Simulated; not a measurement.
# SrMg2Sb2: checks on the settings of a gradient run

Aim: follow the field gradients at the nuclei of SrMg2Sb2 through further changes. The cell is an entry of the Crystallography Open Database (COD). Its positions were relaxed in an earlier run. Planned: a check of algorithm with beta with ndim with ecutwfc; a check of algorithm with dr2_threshold.

Program: an electronic-structure code. Level of theory: DFT, PBE, plane-wave PAW, default files, scalar-relativistic, as far as a step names no other. These are calculated values, not measurements.

### 1 The starting structure

Symmetry: P-3m1, No. 164, trigonal system. Conventional cell: a = 4.700 Å, b = 4.700 Å, c = 7.830 Å, α = 90.00°, β = 90.00°, γ = 120.00°. Sr (site symmetry -3m) has 6 Sb at 3.37 Å as nearest neighbours. Around Mg (site symmetry 3m) lie 4 Sb at 2.86 to 2.91 Å. Sb (site symmetry 3m) has 4 Mg at 2.86 to 2.91 Å as nearest neighbours.

As a file:

```cif
data_structure
_symmetry_space_group_name_H-M 'P 1'
_symmetry_Int_Tables_number 1
_cell_length_a 4.7000
_cell_length_b 4.7000
_cell_length_c 7.8300
_cell_angle_alpha 90.000
_cell_angle_beta 90.000
_cell_angle_gamma 120.000
_cell_volume 149.79
loop_
_atom_site_label
_atom_site_type_symbol
_atom_site_fract_x
_atom_site_fract_y
_atom_site_fract_z
_atom_site_occupancy
Sr1 Sr 0.00000 0.00000 0.00000 1
Mg1 Mg 0.33333 0.66667 0.62733 1
Mg2 Mg 0.66667 0.33333 0.37267 1
Sb1 Sb 0.33333 0.66667 0.25542 1
Sb2 Sb 0.66667 0.33333 0.74458 1
```

The earlier run gave: gap on the mesh 1.04 eV, largest force 0.006 eV/Å, pressure 1.1 GPa.

The printed gradients, by site:

| site | atoms | first shell | V_zz (10²¹ V/m²) | η | C_Q (MHz) |
| --- | --- | --- | --- | --- | --- |
| Sr | 1 | 6 Sb at 3.37 Å | -0.34 | 0.00 | -2.48 (⁸⁷Sr) |
| Mg | 2, 3 | 4 Sb at 2.86–2.91 Å, 3 Mg at 3.37 Å | 0.063 | 0.00 | 0.303 (²⁵Mg) |
| Sb | 4, 5 | 4 Mg at 2.86–2.91 Å, 3 Sr at 3.37 Å | 0.83 | 0.00 | -10.9 (¹²¹Sb) |

Conventions: |V_zz| ≥ |V_yy| ≥ |V_xx|, η = (V_xx − V_yy)/V_zz, C_Q = eQV_zz/h. Nuclear quadrupole moments: year-2017 set (Pyykkö).

### 2 A check on settings: scf.mixing.algorithm = msr1, scf.mixing.beta = 0.1, scf.mixing.ndim = 8, basis.ecutwfc = 18.4 Ry

input.yaml reads:

```yaml
crystal:
  lattice:
    - [4.7000002608, 0.0, 0.0]
    - [-2.3500001304, 4.0703196236, 0.0]
    - [0.0, 0.0, 7.83]
  atoms:
    - { symbol: Sr, position: [0.0, 0.0, 0.0] }
    - { symbol: Mg, position: [0.3333333333, 0.6666666667, 0.6273349139] }
    - { symbol: Mg, position: [0.6666666667, 0.3333333333, 0.3726650861] }
    - { symbol: Sb, position: [0.3333333333, 0.6666666667, 0.2554188029] }
    - { symbol: Sb, position: [0.6666666667, 0.3333333333, 0.7445811971] }
kpoints:
  mp_grid: { grid: [7, 7, 4] }
scf:
  occupations: { method: fermi_dirac, width: 0.02 }
  mixing: { algorithm: msr1, beta: 0.1, ndim: 8 }
hamiltonian:
  xc: pbe
  pseudopotentials: { kind: paw }
output:
  forces: true
  stress: true
  populations: true
  efg:
    quadrupole_moments_barn: { Sr: 0.305, Mg: 0.1994, Sb: -0.543 }
    contact_densities: true
basis:
  ecutwfc: "18.4 Ry"
```

Launch:

```bash
$ dft run input.yaml --threads 1 --pin off --max-ram 3072MiB --backend cpu --events-out ev --progress --plain --runs-dir out
```

Standard output:

```text
Warning: basis.ecutwfc = 250.34475346308957 eV is below the records' recommended 420 eV, and the density's cutoff is lower with it unless basis.ecutrho_ratio is high enough to keep the records' density cutoff: compare with a run at a higher cutoff
Warning: RAYON_NUM_THREADS=1 ignored (pool sized by the plan → 1); use --threads N
Sr, Sb: output.efg is read without spin–orbit coupling, which moves field gradients at and beside such atoms by some per cent and up to a factor of two; PAW files take it under magnetization.noncollinear and magnetization.spin_orbit
Engine: dft, aarch64-unknown-linux-gnu
Pseudopotentials: kind: paw
Pseudopotential: Sr, paw, valence charge 10, recommended cutoff 420 eV (normal), Sr.paw
Pseudopotential: Mg, paw, valence charge 10, recommended cutoff 420 eV (normal), Mg.paw
Pseudopotential: Sb, paw, valence charge 15, recommended cutoff 420 eV (normal), Sb.paw
Functional definition: PBE
  parameter kappa = 0.804
  parameter beta = 0.06672455060314922
  exchange = pbe_x(kappa = kappa, mu = beta*pi^2/3)
  correlation = pbe_c(beta = beta)
Crystal: 5 atoms, lattice volume = 149.792 Å³
Basis set: ecut = 250.34475346308957 eV, 1317 PW (Γ), exchange–correlation on 50×50×90 points (8 copies of the dense FFT grid, shifted against one another)
Bands: 36, of which v1, the nominal top of the filled ones, is band 30 counted from 1 (29 counted from 0)
Symmetry: 12 space group operations
Space group: P-3m1 (ITA 164), of the structure as read, at distance tolerance 5.3e-5 Å
k-points: 28 of 196
Non-local potential: Sr, projectors of the file, l = 0: 3, l = 1: 2, l = 2: 2
Non-local potential: Mg, projectors of the file, l = 0: 3, l = 1: 2, l = 2: 1
Non-local potential: Sb, projectors of the file, l = 0: 2, l = 1: 2, l = 2: 2, l = 3: 2
PAW form: soft (Blöchl's): semilocal exchange-correlation on the pseudo side does not see the compensation charge
PAW one-centre angular grid: Sr, 110 points (default); XC on 64 Gauss nodes
PAW one-centre angular grid: Mg, 110 points (default); XC on 64 Gauss nodes
PAW one-centre angular grid: Sb, 590 points (default); XC on 64 Gauss nodes
Initial density: superposition of atomic densities (neutral atoms: chi_scale 0, normalization atom), corrected by the library's trained network
Initial wavefunctions: pseudopotential atomic-orbital guess
Functional: x = pbe(κ = 0.804, μ = 0.2195149727645171), c = pbe(β = 0.06672455060314922)
SCF iter   1: F=—  HF=-20361.921776 eV  |F-HF|=—  |Δ(HF+E_count)|=         —  Δρ=1.07e-2  dr2=7.87e-2  ethr=1.77e-3  ⟨swp⟩=8.9  Hψ=5284  notcnv=0
preconditioner: auto → Resta (q_TF=auto, 2.342 Å⁻¹)  ε∞=4.3  [insulator: Δε(μ)=0.975 eV  Ē_g=6.704 eV  σ=0.020 eV  W_gap=1.00  n_scr=34 (ndim 8)  ℏωp=12.1 eV  f_vac=0.023  D(μ)=0.00/eV (n_scr^D=0)  ε∞_Penn≈4.3]
SCF iter   2: F=—  HF=-20361.910008 eV  |F-HF|=—  |Δ(HF+E_count)|=   1.18e-2  Δρ=9.34e-3  dr2=6.09e-2  ethr=1.31e-4  ⟨swp⟩=1.4  Hψ=1250  notcnv=0  defer=6
SCF iter   3: F=—  HF=-20361.880386 eV  |F-HF|=—  |Δ(HF+E_count)|=   2.96e-2  Δρ=1.63e-3  dr2=9.48e-3  ethr=1.02e-4  ⟨swp⟩=3.0  Hψ=1767  notcnv=0  defer=9
SCF iter   4: F=—  HF=-20361.879688 eV  |F-HF|=—  |Δ(HF+E_count)|=   6.98e-4  Δρ=1.09e-3  dr2=3.73e-3  ethr=1.58e-5  ⟨swp⟩=1.5  Hψ=991  notcnv=0  defer=25
SCF iter   5: F=—  HF=-20361.879412 eV  |F-HF|=—  |Δ(HF+E_count)|=   2.76e-4  Δρ=2.31e-4  dr2=3.52e-4  ethr=6.22e-6  ⟨swp⟩=2.8  Hψ=1356  notcnv=0  defer=25
SCF iter   6: F=—  HF=-20361.879385 eV  |F-HF|=—  |Δ(HF+E_count)|=   2.70e-5  Δρ=1.17e-4  dr2=1.14e-4  ethr=5.87e-7  ⟨swp⟩=1.8  Hψ=1008  notcnv=0  defer=25
SCF iter   7: F=—  HF=-20361.879371 eV  |F-HF|=—  |Δ(HF+E_count)|=   1.42e-5  Δρ=3.77e-5  dr2=1.14e-5  ethr=1.90e-7  ⟨swp⟩=2.0  Hψ=1100  notcnv=0  defer=25
SCF iter   8: F=—  HF=-20361.879521 eV  |F-HF|=—  |Δ(HF+E_count)|=   1.51e-4  Δρ=1.04e-5  dr2=3.51e-7  ethr=1.89e-8  ⟨swp⟩=2.0  Hψ=1761  notcnv=0  defer=36
SCF iter   9: F=-20361.879522 eV  HF=-20361.879522 eV  |F-HF|=7.95e-9  |Δ(HF+E_count)|=   1.10e-7  Δρ=2.41e-6  dr2=1.12e-8  ethr=1.67e-10  ⟨swp⟩=10.0  Hψ=4583  notcnv=0
SCF 1 converged in 9 iterations: F = -20361.879522 eV  dr2 = 1.12e-8
SCF converged after 9 iterations
Free energy (F): -20361.879522 eV
Harris-Foulkes:  -20361.879522 eV  (|F-HF|=7.95e-9)
Internal energy: -20361.879522 eV  (E = F + TS)
E sigma→0 (E₀):  -20361.879522 eV
Fermi energy:    7.491471 eV
--- Per-component energies (eV) ---
  E_band       = -1194.007158
  E_kinetic    = 827.612532
  E_local      = -7664.650697  (includes V_loc(G=0)·N_el)
  E_nonlocal   = 1106.685064
  E_hartree    = 3032.046742
  E_xc         = -510.883957
  E_vxc        = -433.013943  (∫ρ·V_xc dr)
  E_paw        = -12432.018810  (= ΣΔE_a)
  E_vpaw       = -1094.733812  (= ΣTr[D̂ρ^β])
  E_aug_tail   = -0.000145  (compensation charges beyond the density's cutoff)
  E_ewald      = -4720.670251
  E_smearing   = -0.000000  (= −TS)
  E_closure    = -0.000000  (closes the sum)
  Σ components = -20361.879522   (vs F -20361.879522, Δ=0.00e0)
--- Forces (eV/Å), atoms counted from 1 ---
  atom   1  Sr    -0.00000000    -0.00000000     0.00000000
  atom   2  Mg    -0.00000000    -0.00000000    -0.00770365
  atom   3  Mg    -0.00000000     0.00000000     0.00770365
  atom   4  Sb    -0.00000000    -0.00000000    -0.01451053
  atom   5  Sb    -0.00000000     0.00000000     0.01451053
  max |Σ_I F_I| component: 2.78e-17 eV/Å
--- Stress (GPa, compression-positive) ---
        1.303564      -0.000000       0.000000
       -0.000000       1.303564      -0.000000
        0.000000      -0.000000       0.948921
  P = ⅓ Tr σ = 1.1853 GPa (11.853 kbar)
--- PAW observables at the nuclei: V_zz in 10²¹ V/m², potentials from the cell's mean, atoms counted from 1 ---
  atom   1  Sr V_zz =    -0.318268   η = 0.0000   by run symmetry: allowed   C_q = -2.3472 MHz
            electrostatic potential = -5506.858545 V   contact ρ = 401067.186486 e/Å³
  atom   2  Mg V_zz =    +0.046462   η = 0.0000   by run symmetry: allowed   C_q = +0.2240 MHz
            electrostatic potential = -1100.925735 V   contact ρ = 7798.999874 e/Å³
  atom   3  Mg V_zz =    +0.046462   η = 0.0000   by run symmetry: allowed   C_q = +0.2240 MHz
            electrostatic potential = -1100.925735 V   contact ρ = 7798.999874 e/Å³
  atom   4  Sb V_zz =    +0.859210   η = 0.0000   by run symmetry: allowed   C_q = -11.2812 MHz
            electrostatic potential = -8405.469615 V   contact ρ = 1350054.963060 e/Å³
  atom   5  Sb V_zz =    +0.859210   η = 0.0000   by run symmetry: allowed   C_q = -11.2812 MHz
            electrostatic potential = -8405.469615 V   contact ρ = 1350054.963060 e/Å³
--- Band table (eV; the first three rows and the last of 28) ---
  k-point 0: bands = ["-69.0889", "-69.0880", "-35.8328", "-35.8272", "-35.8272", "-35.8270", "-35.8236", "-35.8236", "-28.3776", "-21.1018", "-21.1018", "-21.0853", "-21.0853", "-21.0772", "-21.0772", "-21.0758", "-21.0712", "-21.0550", "-21.0550", "-10.4336", "-10.3696", "-10.3696", "-2.5033", "-1.5705", "3.1360", "6.0070", "6.0070", "6.9718", "6.9917", "6.9917", "8.5703", "8.6735", "9.4494", "9.8953", "9.8953", "10.3549"]
  k-point 1: bands = ["-69.0891", "-69.0880", "-35.8343", "-35.8313", "-35.8287", "-35.8287", "-35.8235", "-35.8235", "-28.3777", "-21.1007", "-21.1007", "-21.0985", "-21.0957", "-21.0957", "-21.0734", "-21.0734", "-21.0702", "-21.0631", "-21.0631", "-10.4341", "-10.3698", "-10.3698", "-2.4023", "-1.7319", "3.5102", "5.9808", "6.1062", "6.1062", "6.7964", "6.7964", "8.5991", "9.2641", "9.7995", "9.7995", "10.0031", "10.6002"]
  k-point 2: bands = ["-69.0895", "-69.0880", "-35.8378", "-35.8353", "-35.8320", "-35.8320", "-35.8217", "-35.8217", "-28.3778", "-21.1192", "-21.1192", "-21.1022", "-21.0967", "-21.0967", "-21.0764", "-21.0740", "-21.0740", "-21.0661", "-21.0661", "-10.4349", "-10.3699", "-10.3699", "-2.2114", "-1.9778", "4.2241", "4.9242", "6.3324", "6.3324", "6.4853", "6.4853", "8.6443", "9.3228", "9.6835", "9.6835", "11.1610", "11.3416"]
  k-point 27: bands = ["-69.0891", "-69.0891", "-35.8383", "-35.8360", "-35.8349", "-35.8330", "-35.8300", "-35.8293", "-28.3753", "-21.1197", "-21.1180", "-21.1159", "-21.1113", "-21.1063", "-21.1056", "-21.0858", "-21.0838", "-21.0763", "-21.0720", "-10.4367", "-10.4144", "-10.4063", "-1.5329", "-1.3995", "3.4877", "3.5209", "4.5521", "4.8492", "5.6463", "5.9074", "9.0500", "9.0679", "10.3928", "10.7979", "11.2127", "11.6434"]
--- Löwdin populations: 5 sites ---
  site symbol       q [e]
     0     Sr      8.4768
     1     Mg      8.7216
     2     Mg      8.7216
     3     Sb     16.7326
     4     Sb     16.7326
  spilling = 0.010245 (of n_electrons = 60.000000)
```

Wall time 6.3 s (1 thread of Arm Neoverse V2, shared host); peak memory 0.42 GiB.

At the end: gap on the mesh 1.02 eV, largest force 0.015 eV/Å, pressure 1.2 GPa.

Beside the values of step 1 (V_zz in 10²¹ V/m²):

```csv
site,atoms,"V_zz, PBE relaxed","V_zz, new settings","η, PBE relaxed","η, new settings"
Sr,1,-0.34,-0.32,0.00,0.00
Mg,"2, 3",0.063,0.046,0.00,0.00
Sb,"4, 5",0.83,0.86,0.00,0.00
```

The sizes of the gradients above 0.15 moved by 5 % at Sr (-0.34 to -0.32). The free energy moved by +548.0 meV/atom. These settings are under the usual standard, and the error shows.

### 3 Settings changed: scf.algorithm = density_mixing, scf.convergence.dr2_threshold = 1e-08

input.yaml: that of step 2 with these lines changed.

```diff
@@ -15,3 +15,4 @@
   occupations: { method: fermi_dirac, width: 0.02 }
-  mixing: { algorithm: msr1, beta: 0.1, ndim: 8 }
+  algorithm: density_mixing
+  convergence: { dr2_threshold: 1.0e-08 }
 hamiltonian:
@@ -26,3 +27 @@
     contact_densities: true
-basis:
-  ecutwfc: "18.4 Ry"
```

Launch:

```bash
$ dft run input.yaml --threads 1 --pin off --max-ram 3072MiB --backend cpu --events-out ev --progress --plain --runs-dir out
```

Standard output, cut to the lines that bear on the results:

```text
Warning: output.stress: scf.convergence.dr2_threshold = 1e-8 eV is looser than the 5e-10 eV advised for a printed stress (1e-10 eV for each atom of the cell: 5). What an SCF threshold leaves in a stress goes as its square root, and in the free energy as the threshold itself, and one [...]
Warning: RAYON_NUM_THREADS=1 ignored (pool sized by the plan → 1); use --threads N
Sr, Sb: output.efg is read without spin–orbit coupling, which moves field gradients at and beside such atoms by some per cent and up to a factor of two; PAW files take it under magnetization.noncollinear and magnetization.spin_orbit
[...]
[... 5 set-up lines as earlier in the session ...]
[...]
Crystal: 5 atoms, lattice volume = 149.792 Å³
[...]
        0.000000       1.180951      -0.000000
        0.000000      -0.000000       0.830178
  P = ⅓ Tr σ = 1.0640 GPa (10.640 kbar)
--- PAW observables at the nuclei: V_zz in 10²¹ V/m², potentials from the cell's mean, atoms counted from 1 ---
  atom   1  Sr V_zz =    -0.335969   η = 0.0000   by run symmetry: allowed   C_q = -2.4777 MHz
            electrostatic potential = -5507.084457 V   contact ρ = 401067.000954 e/Å³
  atom   2  Mg V_zz =    +0.062822   η = 0.0000   by run symmetry: allowed   C_q = +0.3029 MHz
            electrostatic potential = -1101.542110 V   contact ρ = 7798.939425 e/Å³
  atom   3  Mg V_zz =    +0.062822   η = 0.0000   by run symmetry: allowed   C_q = +0.3029 MHz
            electrostatic potential = -1101.542110 V   contact ρ = 7798.939425 e/Å³
[...]
            electrostatic potential = -8406.961364 V   contact ρ = 1350051.018635 e/Å³
[...]
            electrostatic potential = -8406.961364 V   contact ρ = 1350051.018635 e/Å³
--- Band table (eV; the first three rows and the last of 28) ---
[...]
--- Löwdin populations: 5 sites ---
  site symbol       q [e]
     0     Sr      8.4756
     1     Mg      8.7230
     2     Mg      8.7230
     3     Sb     16.7401
     4     Sb     16.7401
  spilling = 0.009972 (of n_electrons = 60.000000)
```

It took 11 s on 1 thread of Arm Neoverse V2, shared host; peak memory 0.49 GiB.

The run ends with gap on the mesh 1.04 eV, largest force 0.006 eV/Å, pressure 1.1 GPa.

Against step 1 (V_zz in 10²¹ V/m²):

```csv
site,atoms,"V_zz, PBE relaxed","V_zz, new settings","η, PBE relaxed","η, new settings"
Sr,1,-0.34,-0.34,0.00,0.00
Mg,"2, 3",0.063,0.063,0.00,0.00
Sb,"4, 5",0.83,0.83,0.00,0.00
```

The sizes of the gradients above 0.15 moved by less than 0.1 % at any site. The free energy stayed within 0.1 meV/atom.

### 4 Results

| quantity | value |
| --- | --- |
| state (step 1) | gap on the mesh 1.04 eV, largest force 0.006 eV/Å, pressure 1.1 GPa |
| V_zz by site, step 1 (10²¹ V/m²) | Sr -0.34, Mg 0.063, Sb 0.83 |
| largest C_Q in size, step 1 | 10.9 MHz, ¹²¹Sb at Sb |
| step 2 (scf.mixing.algorithm = msr1, scf.mixing.beta = 0.1, scf.mixing.ndim = 8, basis.ecutwfc = 18.4 Ry) against step 1 | 5 % at Sr (-0.34 to -0.32); coarse settings |
| step 3 (scf.algorithm = density_mixing, scf.convergence.dr2_threshold = 1e-08) against step 1 | less than 0.1 % at any site |

What this shows: The largest gradient sits at Sb (4 Mg at 2.86–2.91 Å, 3 Sr at 3.37 Å). In separate tests V_zz from these PAW files lay typically within 2 to 3 % of all-electron values, with misses above 10 % on Sb. The gap, too, lacks spin–orbit coupling.

The gaps are Kohn-Sham values of a semilocal functional, not quasiparticle or optical gaps. Such gaps usually fall short of the measured ones; spin-orbit coupling, left out here, narrows gaps with Sb, so the two errors partly cancel.
